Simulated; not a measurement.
**EuN: energy and pressure over a range of volumes**

An exercise on one series of results from a longer session: the logs are not shown, and one member is left open.

Program: an electronic-structure code. Level of theory: DFT PBE, scalar-relativistic. These are calculated values, not measurements.

**Starting point**

It takes space group Fm-3m (No. 225, cubic). The conventional cell has a = 5.014 Å, b = 5.014 Å, c = 5.014 Å, α = 90.00°, β = 90.00°, γ = 90.00°. Eu (site symmetry m-3m) is surrounded by 6 N at 2.51 Å. N (site symmetry m-3m) has 6 Eu at 2.51 Å as nearest neighbours.

Structure file:

```cif
data_structure
_symmetry_space_group_name_H-M 'P 1'
_symmetry_Int_Tables_number 1
_cell_length_a 3.5454
_cell_length_b 3.5454
_cell_length_c 3.5454
_cell_angle_alpha 60.000
_cell_angle_beta 60.000
_cell_angle_gamma 60.000
_cell_volume 31.51
loop_
_atom_site_label
_atom_site_type_symbol
_atom_site_fract_x
_atom_site_fract_y
_atom_site_fract_z
_atom_site_occupancy
Eu1 Eu 0.00000 0.00000 0.00000 1
N1 N 0.50000 0.50000 0.50000 1
```

The structure is an experimental refinement, used without relaxation.

Atoms are numbered in the order of the input: Eu1, N2.

The first run:

Input file input.yaml:

```yaml
crystal:
  lattice:
    - [0.0, 2.4562577269, 2.4562577269]
    - [2.4562577269, 0.0, 2.4562577269]
    - [2.4562577269, 2.4562577269, 0.0]
  atoms:
    - { symbol: Eu, position: [0.0, 0.0, 0.0], spin: 7.0 }
    - { symbol: "N", position: [0.5, 0.5, 0.5] }
magnetization:
  spin_polarized: true
kpoints:
  mp_grid: { grid: [11, 11, 11] }
scf:
  occupations: { method: fermi_dirac, width: 0.03 }
hamiltonian:
  xc: pbe
  pseudopotentials: { kind: all_electron, lapw: { basis_error: 0.0005 } }
output:
  forces: true
  stress: true
  eigenvalues: true
```

Command:

```sh
$ dft run input.yaml --threads 1 --pin off --max-ram 3072MiB --backend cpu --events-out ev --progress --plain --runs-dir out
```

Among the steps run: Volume × 0.9405, LAPW; Volume × 0.9405, PAW; Volume × 0.9405, crystal datasets; Volume × 0.97, LAPW; Volume × 0.97, PAW; Volume × 1.03, LAPW; Volume × 1.03, PAW; Volume × 1.06, LAPW; Volume × 1.06, PAW; Volume × 1.06, crystal datasets.

One of the session's tables, all rows but one given; the rest of the session is left out.

| method | volume (Å³/atom) | moment Eu1 (μB) | moment N2 (μB) |
| --- | --- | --- | --- |
| LAPW | 14.819 | 6.26 | -0.36 |
| LAPW | 15.284 | 6.28 | -0.37 |
| LAPW | 15.757 | 6.30 | -0.38 |
| LAPW | 16.229 | ? | ? |
| LAPW | 16.702 | 6.34 | -0.40 |
| PAW | 14.819 | 6.09 | -0.37 |
| PAW | 15.284 | 6.12 | -0.38 |
| PAW | 15.757 | 6.15 | -0.39 |
| PAW | 16.229 | 6.17 | -0.40 |
| PAW | 16.702 | 6.20 | -0.41 |
| crystal datasets | 14.819 | 6.10 | -0.37 |
| crystal datasets | 15.757 | 6.16 | -0.39 |
| crystal datasets | 16.702 | 6.21 | -0.42 |

**Question.** Estimate the row for LAPW, 16.229.

**Answer.** moment Eu1 (μB): 6.32; moment N2 (μB): -0.39. In the column «moment Eu1 (μB)» it lies between LAPW, 15.757 (6.30) and LAPW, 16.702 (6.34).

To keep in mind: No U acts on the open f shell, so these are results of the method and may differ from the real material's. Warnings in the runs' records: gradients without spin orbit, crystal datasets made.

Cost: 13 timed runs behind this (inputs of 2 atoms) needed 7.9 to 74 s of wall time each (median 22 s), on one thread of Arm Neoverse V2. The hosts were shared, so the times are rough. The program was a development build.
